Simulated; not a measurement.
**Nb2O5: a stretch of c alone**

The task here is to estimate one member of a computed series from the others.

Computed with an electronic-structure code (DFT PBEsol, scalar-relativistic, plane waves, PAW, unless a step's input says otherwise).

3 further runs of the same task are left out: 3 set aside as unsound or not needed.

## The system as given

It takes space group C2/m (No. 12, monoclinic). Conventional cell: a = 12.868 Å, b = 3.820 Å, c = 3.958 Å, α = 90.00°, β = 90.66°, γ = 90.00°. Nb (site symmetry m) has 6 O at 1.78 to 2.19 Å in its first shell of neighbours. O (site symmetry m) is surrounded by 2 Nb at 1.78 to 2.17 Å. Around O (site symmetry 2/m) lie 2 Nb at 1.90 Å. O (site symmetry m) is surrounded by 3 Nb at 1.99 to 2.19 Å.

Coordinates:

```cif
data_structure
_symmetry_space_group_name_H-M 'P 1'
_symmetry_Int_Tables_number 1
_cell_length_a 6.7117
_cell_length_b 6.7117
_cell_length_c 3.9583
_cell_angle_alpha 90.633
_cell_angle_beta 90.633
_cell_angle_gamma 33.071
_cell_volume 97.29
loop_
_atom_site_label
_atom_site_type_symbol
_atom_site_fract_x
_atom_site_fract_y
_atom_site_fract_z
_atom_site_occupancy
Nb1 Nb 0.85338 0.85338 0.93762 1
Nb2 Nb 0.14662 0.14662 0.06238 1
O1 O 0.85114 0.85114 0.48675 1
O2 O 0.14886 0.14886 0.51325 1
O3 O 0.00000 0.00000 0.00000 1
O4 O 0.68485 0.68485 0.00376 1
O5 O 0.31515 0.31515 0.99624 1
```

It goes back to an entry of the Materials Project, which need not be the stable form.

It is the result of an earlier relaxation at this level (volume 13.90 Å³/atom; gap on the mesh: 2.17 eV).

The unstrained cell comes from an earlier run at this level (7 atoms, E(σ→0) -11801.2175 eV, gap 2.17 eV over the zone).

The first run:

input.yaml reads:

```yaml
crystal:
  lattice:
    - [6.434074025, -1.9102044735, 0.0112946519]
    - [6.434074025, 1.9102044735, 0.0112946519]
    - [-0.0511268504, 0.0, 3.898621515]
  atoms:
    - { symbol: Nb, position: [0.8533779816, 0.8533779816, 0.9376219881] }
    - { symbol: Nb, position: [0.1466220184, 0.1466220184, 0.0623780119] }
    - { symbol: O, position: [0.8511423782, 0.8511423782, 0.4867474124] }
    - { symbol: O, position: [0.1488576218, 0.1488576218, 0.5132525876] }
    - { symbol: O, position: [0.0, 0.0, 0.0] }
    - { symbol: O, position: [0.6848451586, 0.6848451586, 0.0037574724] }
    - { symbol: O, position: [0.3151548414, 0.3151548414, 0.9962425276] }
basis:
  ecutwfc: 420
kpoints:
  mp_grid: { grid: [8, 8, 8] }
hamiltonian:
  xc: pbesol
scf:
  occupations: { method: gaussian, width: 0.02 }
output:
  forces: true
  stress: true
  eigenvalues: true
  write_density: true
  write_potential: true
  elf: true
  volumetric_format: npy
relax:
  adjacent_minimum: "off"
  f_tol: 0.008
  max_steps: 40
```

On the command line:

```bash
> dft run input.yaml --threads 2 --pin off --max-ram 5120MiB --backend cpu --events-out ev --progress --plain --runs-dir out
```

Among the steps run: At -1.5 %; Band edges over the zone at -1.5 %; Strain +1.5 %; The gap over the whole zone at +1.5 %; At -3.0 %; Seeking the band edges at -3.0 %; At +3.0 %; Seeking the band edges at +3.0 %.

One of the session's tables, all rows but one given; the rest of the session is left out.

Lengths are those of the vectors of the cell that was run; stresses in GPa:

| strain (%) | ΔE (meV/atom) | c (Å) |
| --- | --- | --- |
| -3.0 | 11.9 | 3.840 |
| -1.5 | 2.7 | 3.899 |
| +0.0 | 0.0 | 3.958 |
| +1.5 | ? | ? |
| +3.0 | 7.8 | 4.077 |

**Question.** Estimate the row for strain (%) = +1.5.

Worked estimate for «ΔE (meV/atom)». A straight line through the neighbours (0.0, 0.0) and (3.0, 7.8) gives 0.0 + (7.8 − 0.0) × (1.5 − 0.0) / (3.0 − 0.0) = 3.9; a parabola fitted to 3 rows on both sides gives 1.7.

As computed: ΔE (meV/atom): 2.2; c (Å): 4.018. In «ΔE (meV/atom)» the line misses by +1.7 and the parabola by -0.5.

ΔE is over the unstrained cell. Stress in GPa, positive in compression, on the Cartesian axes of the input.

Caveats from the session: Warnings in the runs' records: stress scf threshold loose.

Run times: 11 timed runs behind this (inputs of 7 atoms) needed 12 s to 2.4 min of wall time each (median 23 s), on 2 threads of Arm Neoverse V2 or Intel Xeon at 2.7 GHz. For example: PBEsol single point, 12 s; PBEsol relaxation (4 runs), 67 to 86 s each; PBEsol cell relaxation, 2.4 min. This isn't a like-for-like benchmark. The hosts were shared with other jobs. The program was a development build.
